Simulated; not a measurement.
# WO2: tests of the settings

One table from this session's results is given with a row withheld; the runs are named, their logs left out.

Computed with an electronic-structure code (DFT PBEsol, scalar-relativistic, plane waves, PAW, unless a step's input says otherwise).

## The system as given

Symmetry: P2_1/c, No. 14, monoclinic system. The conventional cell has a = 3.213 Å, b = 4.837 Å, c = 5.760 Å, α = 90.00°, β = 123.48°, γ = 90.00°. W (site symmetry -1) has 6 O at 2.04 to 2.13 Å as nearest neighbours. Around O (site symmetry 1) lie 3 W at 2.04 to 2.13 Å.

Cell or atoms stand a little off a more symmetric structure (P4_2/mnm at a tolerance of 0.3 Å), so results at this geometry aren't those of that ideal crystal.

Structure file:

```cif
data_structure
_symmetry_space_group_name_H-M 'P 1'
_symmetry_Int_Tables_number 1
_cell_length_a 3.2126
_cell_length_b 4.8370
_cell_length_c 5.7603
_cell_angle_alpha 90.000
_cell_angle_beta 123.482
_cell_angle_gamma 90.000
_cell_volume 74.66
loop_
_atom_site_label
_atom_site_type_symbol
_atom_site_fract_x
_atom_site_fract_y
_atom_site_fract_z
_atom_site_occupancy
W1 W 0.00000 0.50000 0.00000 1
W2 W 0.00000 0.00000 0.50000 1
O1 O 0.70766 0.69774 0.20405 1
O2 O 0.29234 0.19774 0.29595 1
O3 O 0.29234 0.30226 0.79595 1
O4 O 0.70766 0.80226 0.70405 1
```

Source of the structure: the Materials Project (structure only). It is taken as it stands there.

## The base input

File input.yaml:

```yaml
crystal:
  lattice:
    - [3.2125574343, 0.0, 0.0]
    - [0.0, 4.837014, 0.0]
    - [-3.1778773065, 0.0, 4.8044465663]
  atoms:
    - { symbol: W, position: [0.0, 0.5, 0.0] }
    - { symbol: W, position: [0.0, 0.0, 0.5] }
    - { symbol: O, position: [0.707661, 0.697736, 0.2040495] }
    - { symbol: O, position: [0.292339, 0.197736, 0.2959505] }
    - { symbol: O, position: [0.292339, 0.302264, 0.7959505] }
    - { symbol: O, position: [0.707661, 0.802264, 0.7040495] }
basis:
  ecutwfc: 420
kpoints:
  mp_grid: { grid: [14, 8, 8] }
hamiltonian:
  xc: pbesol
scf:
  occupations: { method: gaussian, width: 0.1 }
output:
  forces: true
  stress: true
  eigenvalues: true
  populations: true
```

It was run beforehand and gave: -3792.6533 eV/atom at zero smearing, pressure -25.82 GPa, largest force 0.237 eV/Å, no gap on the mesh, in 7 SCF cycles and 64 s.

Set-up of the first run:

File input.yaml:

```yaml
crystal:
  lattice:
    - [3.2125574343, 0.0, 0.0]
    - [0.0, 4.837014, 0.0]
    - [-3.1778773065, 0.0, 4.8044465663]
  atoms:
    - { symbol: W, position: [0.0, 0.5, 0.0] }
    - { symbol: W, position: [0.0, 0.0, 0.5] }
    - { symbol: O, position: [0.707661, 0.697736, 0.2040495] }
    - { symbol: O, position: [0.292339, 0.197736, 0.2959505] }
    - { symbol: O, position: [0.292339, 0.302264, 0.7959505] }
    - { symbol: O, position: [0.707661, 0.802264, 0.7040495] }
basis:
  ecutwfc: 420
kpoints:
  mp_grid: { grid: [1, 1, 1] }
hamiltonian:
  xc: pbesol
scf:
  occupations: { method: gaussian, width: 0.1 }
output:
  forces: true
  stress: true
  eigenvalues: true
```

Run with:

```console
$ dft run input.yaml --threads 1 --pin off --max-ram 2560MiB --backend cpu --events-out ev --progress --plain --runs-dir out
```

Among the steps run: K-point mesh: 1×1×1; K-point mesh: 2×2×2; K-point mesh set to 4×2×2; K-point mesh: 6×4×4; K-point mesh set to 8×4×4; K-point mesh: 10×6×6; K-point mesh set to 12×6×6; K-point mesh: 12×8×8; K-point mesh: 18×10×10; K-point mesh set to 20×12×12; K-point mesh set to 22×12×12.

One of the session's tables, all rows but one given; the rest of the session is left out.

```
    mesh  ΔE (meV/atom)  pressure (GPa)  largest change of a force component (eV/Å)
   1×1×1            584          -25.03                                       0.649
   2×2×2          -84.7          -27.60                                       0.555
   4×2×2           7.17          -25.63                                       0.086
   6×4×4          -1.55          -25.83                                       0.076
   8×4×4              ?               ?                                           ?
  10×6×6           0.95          -25.78                                       0.007
  12×6×6          -0.18          -25.81                                       0.017
  12×8×8          -0.47          -25.83                                       0.009
  14×8×8           0.08          -25.82                                       0.007
18×10×10           0.05          -25.82                                       0.000
20×12×12          -0.07          -25.83                                       0.001
22×12×12           0.00          -25.82                                       0.000
```

**Question.** Estimate the row for 8×4×4.

The run gave: ΔE (meV/atom): -0.06; pressure (GPa): -25.83; largest change of a force component (eV/Å): 0.017. In the column «ΔE (meV/atom)» it lies between 20×12×12 (-0.07) and 22×12×12 (0.00).

CPU times come from a shared host, so they are rough.

Limits of these values: The gaps on the coarsest meshes are artefacts of sampling: the crystal is a metal on the dense ones. The error changes sign along the series, since a k mesh isn't variational, and a metal needs dense meshes to resolve its Fermi surface. The listed cell is far from this method's equilibrium (-25.8 GPa, forces up to 0.24 eV/Å), so its values are not those of the relaxed crystal. Spin-orbit coupling is left out, which matters for the bands of W. The final runs have no spin polarisation, so no magnetic state was tried and one may lie lower.

Time and hardware: 12 of the runs behind this (PBEsol single point; inputs of 6 atoms) took 1.8 s to 2 min of wall time each (median 25 s), on one thread of Intel Xeon at 2.7 GHz. The machines were shared, and the program was a development build.
